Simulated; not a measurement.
AlAs:

```xyz
2
Lattice="0.0000 2.6275 2.6275 2.6275 0.0000 2.6275 2.6275 2.6275 0.0000" Properties=species:S:1:pos:R:3 pbc="T T T"
As    3.9413    3.9413    3.9413
Al    0.0000    0.0000    0.0000
```

The cell isn't the ideal one: volume scaled by 0.8.

| Quantity | Value |
| --- | --- |
| Program | unnamed code |
| Task | relaxation of cell and atoms |
| Functional | BPBE |
| Dispersion | D3(BJ)-ATM |
| Potentials or basis | built-in PAW |
| Cutoff | 420 eV (not typed: the program's choice for these potentials) |
| k mesh | 8 × 8 × 8 |
| Occupations | fermi-dirac, width 0.1 eV |
| Spin | spin-orbit coupling, no magnetisation |

At the start: volume 18.14 Å³/atom.

**Question.** How do energy, volume and symmetry change on relaxing?

**Answer.** It ends after 8 steps and the volume is 21.78 Å³/atom (+20.1 %); space group F-43m (No. 216, to 0.05 Å).

The path:
| step | energy change (eV) | largest force (eV/Å) | volume (Å³) |
| --- | --- | --- | --- |
| 1 | 0.0000 | 0.0000 | 36.28 |
| 2 | -0.3911 | 0.0000 | 41.39 |
| 3 | -0.4179 | 0.0000 | 42.99 |
| 4 | -0.4193 | 0.0000 | 43.45 |
| 5 | -0.4193 | 0.0000 | 43.49 |
| 6 | -0.4240 | 0.0000 | 43.49 |
| 7 | -0.4240 | 0.0000 | 43.56 |
| 8 | -0.4240 | 0.0000 | 43.56 |

Final structure:
```
CELL_PARAMETERS angstrom
0.00000 2.79277 2.79277
2.79277 0.00000 2.79277
2.79277 2.79277 0.00000
ATOMIC_POSITIONS crystal
As 0.75000 0.75000 0.75000
Al 0.00000 0.00000 0.00000
```

Caveat: the plane-wave basis is chosen anew once the cell has moved, so the energies of steps on either side of that aren't comparable; the PAW data sets come from PBE, with cores solved anew for the run's functional, which leaves a small shift of forces and pressure; the dispersion damping was fitted for another functional or another form of the correction.

The run behind this (2 atoms in its input) took 38 s of wall time on one thread of Arm Neoverse V2, with a peak memory of 0.41 GiB. Command: `dft run input.yaml --threads 1 --pin off --max-ram 2560MiB --backend cpu --events-out ev --progress --plain --runs-dir out`. The host was shared, and the program was a development build.
